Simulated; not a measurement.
# CoO (R3m): a series of runs

The runs below take CoO through single point, atomic charges, with PBE+D3(BJ)-ATM+U, r2SCAN+D3(BJ)+U.

All numbers are computed with an electronic-structure code; they aren't measurements. Logs are shortened: lines on timing, memory, paths and dates and some standing lists are left out, and cuts for length are marked.

## 1. Starting point

The structure is trigonal, space group R3m (No. 160). Conventional cell: a = 3.204 Å, b = 3.204 Å, c = 7.699 Å, α = 90.00°, β = 90.00°, γ = 120.00°. Co (site symmetry 3m) is surrounded by 4 O at 1.91 to 1.96 Å. Around O (site symmetry 3m) lie 4 Co at 1.91 to 1.96 Å.

Measurements of this composition are mostly on another form, of space group No. 225.

## 2. Single point, PBE+D3(BJ)-ATM+U, collinear spin, ferromagnetic start

Input file input.yaml:

```yaml
crystal:
  lattice:
    - [1.6022198417, 0.9250420569, 2.5664708903]
    - [-1.6022198417, 0.9250420569, 2.5664708903]
    - [0.0, -1.8500841138, 2.5664708903]
  atoms:
    - { symbol: Co, position: [0.99897832, 0.99897832, 0.99897832], spin: 2.0 }
    - { symbol: O, position: [0.75102103, 0.75102103, 0.75102103] }
hamiltonian:
  xc: pbe
  pseudopotentials: { kind: paw, source: dft }
  dispersion: d3bjatm
  hubbard:
    sites: [{ species: Co, l: d, u_eff: 6.0 }]
    projectors: ortho-atomic
    double_counting: fll
magnetization:
  spin_polarized: true
kpoints:
  mp_grid: { grid: [10, 10, 10] }
scf:
  occupations: { method: gaussian, width: 0.1 }
output:
  forces: true
  stress: true
  eigenvalues: true
```

Potentials or basis: built-in PAW earlier set.

Command:

```console
dft run input.yaml --threads 1 --pin off --max-ram 2560MiB --backend cpu --events-out ev --progress --plain --runs-dir out
```

What it wrote:

```text
Warning: RAYON_NUM_THREADS=1 ignored (pool sized by the plan → 1); use --threads N
Engine: dft, aarch64-unknown-linux-gnu
Pseudopotentials: kind: paw
Pseudopotential: Co, paw, valence charge 17, recommended cutoff 900 eV (normal), Co.paw
Pseudopotential: O, paw, valence charge 6, recommended cutoff 930 eV (normal), O.paw
Functional definition: PBE
  parameter kappa = 0.804
  parameter beta = 0.06672455060314922
  exchange = pbe_x(kappa = kappa, mu = beta*pi^2/3)
  correlation = pbe_c(beta = beta)
Crystal: 2 atoms, lattice volume = 22.823 Å³
Basis set: ecut = 930 eV, 1453 PW (Γ), exchange–correlation on 72×72×72 points (8 copies of the dense FFT grid, shifted against one another)
Bands: 17, of which v1, the nominal top of the filled ones, is band 12 counted from 1 (11 counted from 0)
Symmetry: 6 space group operations
Space group: R3m (ITA 160), of the structure as read, at distance tolerance 2.8e-5 Å
Magnetic group: BNS 160.65 (UNI 1295), of the structure as read, at distance tolerance 2.8e-5 Å
k-points: 116 of 1000 (time reversal used)
Non-local potential: Co, projectors of the file, l = 0: 3, l = 1: 3, l = 2: 3, l = 3: 2, l = 4: 1
Non-local potential: O, projectors of the file, l = 0: 2, l = 1: 2, l = 2: 1
PAW form: soft (Blöchl's): semilocal exchange-correlation on the pseudo side does not see the compensation charge
PAW one-centre angular grid: Co, 590 points (default); XC on 64 Gauss nodes
PAW one-centre angular grid: O, 110 points (default); XC on 64 Gauss nodes
Initial density: superposition of atomic densities (chi_scale 0.1, normalization cell, long waves kept (reshape's long-wave potential 0.00 eV rms))
Starting moments: Σ|m| = 2 μB on 1 of 2 sites
Initial wavefunctions: pseudopotential atomic-orbital guess
Functional: x = pbe(κ = 0.804, μ = 0.2195149727645171), c = pbe(β = 0.06672455060314922)
SCF iter   1: F=—  HF=-5691.515605 eV  |F-HF|=—  |Δ(HF+E_count)|=         —  Δρ=2.44e-1 (↑1.26e-1 ↓2.44e-1)  dr2=2.78e1  dr2_m=8.26e-1  M=1.476 μB ∫|m|=1.476 μB  β_m=0.30  ethr=3.10e-3  ⟨swp⟩=4.6  Hψ=16674  notcnv=0
preconditioner: auto → none  [metal: Δε(μ)=0.016 eV  Ē_g=14.509 eV  σ=0.100 eV  W_gap=0.09  n_scr=8 (ndim 8)  ℏωp=30.1 eV  f_vac=0.000  D(μ)=1.72/eV (n_scr^D=14)  sad-step TF]
SCF iter   2: F=—  HF=-5689.243232 eV  |F-HF|=—  |Δ(HF+E_count)|=    2.27e0  Δρ=1.21e-1 (↑8.64e-2 ↓1.21e-1)  dr2=2.10e0  dr2_m=1.50e0  M=3.000 μB ∫|m|=3.000 μB  β_m=1.00  ethr=3.10e-3  ⟨swp⟩=3.0  Hψ=10516  notcnv=0  defer=242
SCF iter   3: F=—  HF=-5689.437165 eV  |F-HF|=—  |Δ(HF+E_count)|=   1.94e-1  Δρ=4.90e-2 (↑3.20e-2 ↓4.90e-2)  dr2=4.87e-1  dr2_m=5.38e-2  M=3.000 μB ∫|m|=3.001 μB  β_m=0.30  ethr=3.10e-3  ⟨swp⟩=2.6  Hψ=8804  notcnv=0  defer=232
SCF iter   4: F=—  HF=-5690.218656 eV  |F-HF|=—  |Δ(HF+E_count)|=   7.81e-1  Δρ=3.60e-2 (↑1.81e-2 ↓3.60e-2)  dr2=2.51e-1  dr2_m=6.17e-2  M=2.982 μB ∫|m|=2.982 μB  β_m=0.30  ethr=2.12e-3  ⟨swp⟩=2.4  Hψ=8454  notcnv=0  defer=258
Mixer restart at iter 4: flushing history
spin-set hold released at iteration 4 (site moments contracting): the magnetisation degrees of freedom join the quasi-Newton model from the next iteration; the mixer history was flushed
SCF iter   5: F=—  HF=-5690.757136 eV  |F-HF|=—  |Δ(HF+E_count)|=   5.38e-1  Δρ=3.08e-2 (↑6.18e-3 ↓3.08e-2)  dr2=1.09e-1  dr2_m=5.91e-2  M=3.000 μB ∫|m|=3.002 μB  β_m=0.52  ethr=1.09e-3  ⟨swp⟩=2.8  Hψ=7929  notcnv=0  defer=258
SCF iter   6: F=—  HF=-5691.328017 eV  |F-HF|=—  |Δ(HF+E_count)|=   5.71e-1  Δρ=1.64e-2 (↑1.53e-2 ↓1.64e-2)  dr2=4.34e-2  dr2_m=2.64e-2  M=3.000 μB ∫|m|=3.002 μB  β_m=0.72  ethr=4.73e-4  ⟨swp⟩=2.7  Hψ=7537  notcnv=0  defer=258
SCF iter   7: F=—  HF=-5691.572688 eV  |F-HF|=—  |Δ(HF+E_count)|=   2.45e-1  Δρ=7.37e-3 (↑7.37e-3 ↓5.28e-3)  dr2=1.51e-2  dr2_m=2.42e-3  M=3.000 μB ∫|m|=3.003 μB  β_m=0.66  ethr=1.89e-4  ⟨swp⟩=2.0  Hψ=8909  notcnv=0  defer=275
SCF iter   8: F=—  HF=-5691.573595 eV  |F-HF|=—  |Δ(HF+E_count)|=   9.07e-4  Δρ=3.50e-3 (↑2.73e-3 ↓3.50e-3)  dr2=2.51e-3  dr2_m=1.04e-3  M=3.000 μB ∫|m|=3.002 μB  β_m=0.63  ethr=6.56e-5  ⟨swp⟩=2.1  Hψ=7341  notcnv=0  defer=275
SCF iter   9: F=—  HF=-5691.573250 eV  |F-HF|=—  |Δ(HF+E_count)|=   3.44e-4  Δρ=1.83e-3 (↑6.16e-4 ↓1.83e-3)  dr2=4.00e-4  dr2_m=2.78e-4  M=3.000 μB ∫|m|=3.002 μB  β_m=0.78  ethr=1.09e-5  ⟨swp⟩=2.3  Hψ=5666  notcnv=0  defer=275
SCF iter  10: F=—  HF=-5691.573368 eV  |F-HF|=—  |Δ(HF+E_count)|=   1.18e-4  Δρ=3.72e-4 (↑8.87e-5 ↓3.72e-4)  dr2=1.79e-5  dr2_m=1.05e-5  M=3.000 μB ∫|m|=3.002 μB  β_m=0.89  ethr=1.74e-6  ⟨swp⟩=1.5  Hψ=4748  notcnv=0  defer=275
SCF iter  11: F=—  HF=-5691.573376 eV  |F-HF|=—  |Δ(HF+E_count)|=   8.48e-6  Δρ=4.58e-5 (↑1.01e-5 ↓4.58e-5)  dr2=1.20e-7  dr2_m=1.41e-7  M=3.000 μB ∫|m|=3.002 μB  β_m=0.95  ethr=7.79e-8  ⟨swp⟩=2.0  Hψ=5205  notcnv=0  defer=275
SCF iter  12: F=—  HF=-5691.573377 eV  |F-HF|=—  |Δ(HF+E_count)|=   1.09e-6  Δρ=3.13e-5 (↑7.66e-6 ↓3.13e-5)  dr2=7.14e-8  dr2_m=6.13e-8  M=3.000 μB ∫|m|=3.002 μB  β_m=0.97  ethr=4.35e-10  ⟨swp⟩=7.5  Hψ=18127  notcnv=0
SCF iter  13: F=-5691.573378 eV  HF=-5691.573378 eV  |F-HF|=7.75e-9  |Δ(HF+E_count)|=   7.18e-7  Δρ=1.52e-5 (↑6.99e-6 ↓1.52e-5)  dr2=4.86e-8  dr2_m=1.33e-8  M=3.000 μB ∫|m|=3.002 μB  ethr=3.10e-10  ⟨swp⟩=5.0  Hψ=16008  notcnv=0
SCF 1 converged in 13 iterations: F = -5691.573378 eV  dr2 = 4.86e-8
Symmetry: 3 space group operations
k-points: 172 of 1000 (time reversal used)
Initial density: read from a saved state, or passed on in memory by an earlier SCF of this step, an earlier step, the calling program or the single point that the run made first
Starting moments: Σ|m| = 2 μB on 1 of 2 sites; this step starts from the density that it was given
Initial wavefunctions: those read from a saved state, or passed on in memory by an earlier step or the calling program
iter 1 solved again at ethr=2.11e-10 eV; its pass at ethr=4.35e-6 eV (dr2=4.86e-8 eV) is discarded
SCF iter   1: F=—  HF=-5691.573378 eV  |F-HF|=—  |Δ(HF+E_count)|=         —  Δρ=1.52e-5 (↑6.99e-6 ↓1.52e-5)  dr2=4.86e-8  dr2_m=1.33e-8  M=3.000 μB ∫|m|=3.002 μB  ethr=2.11e-10  ⟨swp⟩=1.0  Hψ=33941  notcnv=0
preconditioner: auto → none  [insulator: Δε(μ)=0.645 eV  Ē_g=15.129 eV  σ=0.100 eV  W_gap=1.00  n_scr=8 (ndim 8)  ℏωp=30.1 eV  f_vac=0.044  D(μ)=0.00/eV (n_scr^D=0)  ε∞_Penn≈5.0]
SCF iter   2: F=—  HF=-5691.571951 eV  |F-HF|=—  |Δ(HF+E_count)|=   1.43e-3  Δρ=4.42e-4 (↑3.43e-4 ↓4.42e-4)  dr2=1.88e-5  dr2_m=1.02e-6  M=3.000 μB ∫|m|=3.002 μB  ethr=4.35e-6  ⟨swp⟩=1.0  Hψ=28466  notcnv=0
SCF iter   3: F=—  HF=-5691.573379 eV  |F-HF|=—  |Δ(HF+E_count)|=   1.43e-3  Δρ=8.61e-5 (↑8.13e-5 ↓8.61e-5)  dr2=4.69e-6  dr2_m=2.98e-8  M=3.000 μB ∫|m|=3.002 μB  ethr=6.06e-7  ⟨swp⟩=1.0  Hψ=13072  notcnv=0
SCF iter   4: F=-5691.573378 eV  HF=-5691.573378 eV  |F-HF|=9.49e-9  |Δ(HF+E_count)|=   1.19e-6  Δρ=5.55e-6 (↑5.55e-6 ↓4.36e-6)  dr2=1.14e-8  dr2_m=5.19e-10  M=3.000 μB ∫|m|=3.002 μB  ethr=4.35e-10  ⟨swp⟩=1.1  Hψ=13097  notcnv=0
SCF 2 converged in 4 iterations: F = -5691.573378 eV  dr2 = 1.14e-8
an SCF along what the orbitals of the run's state read of its open shells (or to have them read: on a GPU, or by another smearing), with 3 of the crystal's symmetry operations given up (172 k-points in place of 116), reached no lower state that the run goes on to. This is no proof of a minimum
SCF converged after 13 iterations
Magnetization: 3.0000 μB (13.0000 up, 10.0000 down)
Absolute magnetization: 3.0026 μB (∫|ρ↑−ρ↓|, with the PAW one-centre terms)
Spin contamination: 0.0040 ħ² per cell (⟨S²⟩ above its minimum at these occupations)
Per-site moments (μB) at R_I (Å): [(2.4786119621035736, 0.7875142689430613), (0.15034296103536843, 0.7875142689430613)]
Free energy (F): -5691.573378 eV
Harris-Foulkes:  -5691.573378 eV  (|F-HF|=7.75e-9)
Internal energy: -5691.573378 eV  (E = F + TS)
E sigma→0 (E₀):  -5691.573378 eV
Fermi energy:    11.124173 eV
--- Per-component energies (eV) ---
  E_band       = -382.028908
  E_kinetic    = 928.952458
  E_local      = -4355.130846  (includes V_loc(G=0)·N_el)
  E_nonlocal   = 681.218478
  E_hartree    = 1447.561500
  E_xc         = -258.220079
  E_vxc        = -334.945005  (∫ρ·V_xc dr)
  E_hubbard    = 0.870628  (on-site DFT+U / exact-exchange correction)
  E_vhub       = -20.000011  (the Hubbard potential's part of the band-sum identity)
  E_paw        = -1492.711405  (= ΣΔE_a)
  E_vpaw       = -177.238949  (= ΣTr[D̂ρ^β])
  E_aug_tail   = -0.000033  (compensation charges beyond the density's cutoff)
  E_ewald      = -2643.704935
  E_disp       = -0.409144  (pairwise vdW)
  E_smearing   = -0.000000  (= −TS)
  E_closure    = 0.000000  (closes the sum)
  Σ components = -5691.573378   (vs F -5691.573378, Δ=0.00e0)
--- Forces (eV/Å), atoms counted from 1 ---
  atom   1  Co     0.00000000     0.00000000     0.50038135
  atom   2  O     -0.00000000     0.00000000    -0.50065637
  max |Σ_I F_I| component: 2.75e-4 eV/Å
--- Stress (GPa, compression-positive) ---
       13.136867       0.000000       0.000000
        0.000000      13.136867       0.000000
        0.000000       0.000000      21.525681
  P = ⅓ Tr σ = 15.9331 GPa (159.331 kbar)
--- Band table (eV; the first three rows and the last of 232) ---
  k-point 0 ↑: bands = ["-85.6658", "-48.9702", "-48.9101", "-48.9101", "-8.0855", "3.1775", "3.2233", "3.2233", "6.0083", "6.0083", "10.7033", "10.7033", "10.8015", "11.4467", "25.2219", "25.2219", "25.8012"]
  k-point 1 ↑: bands = ["-85.6657", "-48.9708", "-48.9118", "-48.9104", "-8.0327", "3.1919", "3.2406", "3.2706", "5.9870", "5.9896", "10.0417", "10.6345", "10.7177", "12.1758", "24.2946", "25.3115", "25.8236"]
  k-point 2 ↑: bands = ["-85.6654", "-48.9723", "-48.9162", "-48.9112", "-7.8956", "3.2121", "3.3686", "3.3914", "5.9459", "5.9544", "8.9918", "10.4454", "10.5059", "13.3708", "22.4513", "25.3796", "25.8193"]
  k-point 115 ↓: bands = ["-82.4038", "-45.7786", "-45.7422", "-45.7422", "-6.9791", "5.1868", "6.3424", "6.3424", "8.9271", "8.9271", "13.8979", "15.2185", "15.2185", "17.5999", "19.8943", "25.4592", "25.4592"]
Occupation matrices written to <dir>
```

Wall time 2.2 min (1 thread of Arm Neoverse V1, shared host); peak memory 1.2 GiB.

Results:

* Free energy: -5691.5734 eV
* Pressure: 15.9 GPa
* Largest force: 0.501 eV/Å
* Band gap on the k mesh: 0.65 eV, direct
* Net moment: 3.00 μB per cell
* Absolute moment: 3.00 μB per cell
* Site moments: Co +2.48; O +0.15 μB

Forces in eV/Å, atoms in the order of the input:
```
Co   0.000  0.000  0.500
O    0.000  0.000 -0.501
```

Stress tensor (GPa, compression positive):
```
13.14  0.00  0.00
 0.00 13.14  0.00
 0.00  0.00 21.53
```

Eigenvalues of the final occupation matrices:
| site | spin | trace | eigenvalues |
| --- | --- | --- | --- |
| site 1 | 1 | 4.98 | 0.99 0.99 0.99 1.00 1.00 |
| site 1 | 2 | 2.27 | 0.09 0.09 0.10 0.99 0.99 |

Caveat: the magnetic or orbital state may not be the lowest; a cell with one magnetic atom can't hold antiferromagnetic order, which such compounds often take. The state reached can hang on the start; a lower one may exist.

## 3. Atomic charges, r2SCAN+D3(BJ)+U, collinear spin, ferromagnetic start (volume scaled by 0.92)

Input file input.yaml:

```yaml
crystal:
  lattice: { a: 3.11660223, b: 3.11660223, c: 7.48836273, alpha: 90.0, beta: 90.0, gamma: 120.0 }
  space_group: 160
  reduce_to_primitive: true
  atoms:
    - { symbol: Co, wyckoff: "3a", position: [0.3333333333, 0.6666666667, 0.6656449867], spin: 2.0 }
    - { symbol: O, wyckoff: "3a", position: [0.3333333333, 0.6666666667, 0.4176876967] }
hamiltonian:
  xc: r2scan
  pseudopotentials: { kind: paw, core: large }
  dispersion: d3bj
  hubbard:
    sites: [{ species: Co, l: d, u_eff: 5.3 }]
    projectors: all-electron-atomic
    double_counting: fll
magnetization:
  spin_polarized: true
kpoints:
  mp_grid: { grid: [10, 10, 10] }
scf:
  occupations: { method: fermi_dirac, width: 0.1 }
output:
  forces: true
  stress: true
  eigenvalues: true
  bader: true
  populations: true
```

Potentials or basis: built-in PAW.

Command:

```console
dft run input.yaml --threads 1 --pin off --max-ram 2560MiB --backend cpu --events-out ev --progress --plain --runs-dir out
```

It took 2.4 min on 1 thread of Arm Neoverse V1, shared host; peak memory 0.89 GiB.

The run converged. Its results:

```
Free energy            : -5698.3455 eV
Pressure               : 33.9 GPa
Band gap on the k mesh : 0.79 eV, direct
Net moment             : 3.00 μB per cell
Absolute moment        : 3.00 μB per cell
Site moments           : Co +2.46; O +0.16 μB
Bader charges          : Co +1.33; O -1.33 e
```

Stress tensor (GPa, compression positive):
```
30.09  0.00  0.00
 0.00 30.09  0.00
 0.00  0.00 41.54
```

Levels at points of the mesh, in eV from the valence-band top:
Spin up:
```tsv
k point	band 11	band 12	band 13	band 14	band 15	band 16
(0.00, 0.00, 0.00)	-0.12	-0.12	0.00	0.79	15.47	15.47
(0.00, 0.00, -0.50)	-4.93	-1.11	-1.10	6.75	8.11	14.81
(0.00, -0.50, -0.50)	-3.35	-3.11	-2.84	5.69	11.67	12.36
(-0.50, -0.50, -0.50)	-4.99	-1.27	-1.27	6.69	8.42	14.69
```
Spin down:
```
              k point  band 8  band 9  band 10  band 11  band 12  band 13
   (0.00, 0.00, 0.00)   -4.16   -3.34    -3.34     1.64     5.69     5.69
  (0.00, 0.00, -0.50)   -5.10   -2.17    -2.04     3.41     4.77     4.78
 (0.00, -0.50, -0.50)   -4.24   -2.85    -1.59     1.68     4.19     4.19
(-0.50, -0.50, -0.50)   -5.23   -1.97    -1.97     3.14     4.67     4.67
```

Eigenvalues of the final occupation matrices:
| site | spin | trace | eigenvalues |
| --- | --- | --- | --- |
| site 1 | 1 | 4.98 | 0.99 1.00 1.00 1.00 1.00 |
| site 1 | 2 | 2.43 | 0.14 0.14 0.16 0.99 0.99 |

Caveat: the magnetic or orbital state may not be the lowest; a cell with one magnetic atom can't hold antiferromagnetic order, which such compounds often take; the PAW data sets come from PBE, with cores solved anew for the run's functional, which leaves a small shift of forces and pressure; the dispersion damping was fitted for another functional or another form of the correction.
